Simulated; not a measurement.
Starting structure, Cl over the place (0/4, 0/4) of the surface cell, counted from the highest slab atom, its height relaxed (InP, F-43m (No. 216), (1 1 1) face):

```
CELL_PARAMETERS angstrom
4.15650 0.00000 0.00000
-2.07825 3.59964 0.00000
0.00000 0.00000 26.63598
ATOMIC_POSITIONS crystal
P 0.00000 0.00000 0.31912
In 0.33333 0.66667 0.35097
P 0.33333 0.66667 0.44653
In 0.66667 0.33333 0.47583
P 0.66667 0.33333 0.57585
In 0.00000 0.00000 0.60379
Cl 0.00000 0.00000 0.69539
```

Method: DFT PBEsol, scalar-relativistic, plane waves, PAW. Settings: cutoff 420 eV, Γ-centred mesh 9×9×1 on the computed 7-atom cell, Gaussian smearing of 0.05 eV; collinear spin from starting moments 0 0 0 0 0 0 1 μB. The cell repeats along c with a dipole correction in the vacuum.

Atoms 1, 2, 3, 4, 5, 6 (counted from 1) are held. Atom 7 may move along c only. The cell is fixed. Force threshold 0.02 eV/Å.

Q: Where does it end?

A: The energy falls by 0.058 eV in 4 steps, to:

```yaml
crystal:
  lattice:
    - [4.15650, 0.00000, 0.00000]
    - [-2.07825, 3.59964, 0.00000]
    - [0.00000, 0.00000, 26.63598]
  atoms:
    - { symbol: P, position: [0.00000, 0.00000, 0.31912] }
    - { symbol: In, position: [0.33333, 0.66667, 0.35097] }
    - { symbol: P, position: [0.33333, 0.66667, 0.44653] }
    - { symbol: In, position: [0.66667, 0.33333, 0.47583] }
    - { symbol: P, position: [0.66667, 0.33333, 0.57585] }
    - { symbol: In, position: [0.00000, 0.00000, 0.60379] }
    - { symbol: Cl, position: [0.00000, 0.00000, 0.69143] }
```

The end is the local minimum or symmetric point that this start leads to.

Cost: 1 run of about 1.8 core-minutes, on AMD EPYC 9R45 (Zen 5) (shared hosts).